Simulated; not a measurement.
**Bi₂SO₂: do energies and stresses tell the same story?**

Method: DFT PBEsol, scalar-relativistic, plane waves, PAW.

Plane waves to 420 eV, a k mesh through Γ of 8×4×8 on the computed 10-atom cell and Gaussian smearing (0.02 eV); no spin polarisation.

Relaxed cell: Pnnm, a = 3.822 Å, b = 11.908 Å, c = 3.819 Å, α = 90.00°, β = 90.00°, γ = 90.00°, 10 atoms in the primitive cell. Whether it is the stable form of this composition wasn't checked.

Energies at zero smearing and pressures from the stress tensor, at volumes with shape and atoms relaxed:
| V (Å³/atom) | E − E(first) (meV/atom) | P (GPa) |
| --- | --- | --- |
| 16.336 | 0.00 | 6.59 |
| 16.857 | -15.37 | 2.97 |
| 17.379 | -19.92 | 0.01 |
| 17.900 | -17.17 | -1.65 |
| 18.422 | -10.03 | -2.77 |

Check P = −dE/dV between neighbouring volumes, and get the bulk modulus from the pressures alone.

With 1 eV/Å³ = 160.2 GPa:
```json
{"middle V (Å³/atom)": "16.597", "−ΔE/ΔV (GPa)": "4.722", "mean P (GPa)": "4.777"}
{"middle V (Å³/atom)": "17.118", "−ΔE/ΔV (GPa)": "1.399", "mean P (GPa)": "1.488"}
{"middle V (Å³/atom)": "17.640", "−ΔE/ΔV (GPa)": "-0.846", "mean P (GPa)": "-0.818"}
{"middle V (Å³/atom)": "18.161", "−ΔE/ΔV (GPa)": "-2.192", "mean P (GPa)": "-2.207"}
```

The two differ by 0.09 GPa at most. The mean of two end pressures misses the average over a step by about ΔV² P″/12, up to 0.10 GPa here; with that taken off 0.07 GPa remains, from the finite cutoff, the mesh or the relaxation's tolerance. Around V = 17.379 Å³/atom, the two neighbours give B = −V ΔP/ΔV = 17.379 × 4.61 / 1.043 = 76.9 GPa, against B0 = 71.9 GPa from the Birch–Murnaghan fit of the energies, which describes these points poorly (B0' = 13.9).

Spin–orbit coupling is left out, which can shift energies with elements as heavy as these.

Wall times with 10 atoms in the input, where recorded: PBEsol fixed-volume relaxation (4 runs), 45 to 92 s each on 2 threads of AMD EPYC 9R45 (Zen 5); PBEsol single point, 69 s on 2 threads of AMD EPYC 9R45 (Zen 5); PBEsol cell relaxation, 8.5 min on 2 threads of Arm Neoverse V1. Launch command: `dft run input.yaml --threads 2 --pin off --max-ram 5120MiB --backend cpu --events-out ev --progress --plain --runs-dir out`. Each time covers all that its run computed. The hosts were shared, so the times are rough. The program was a development build.
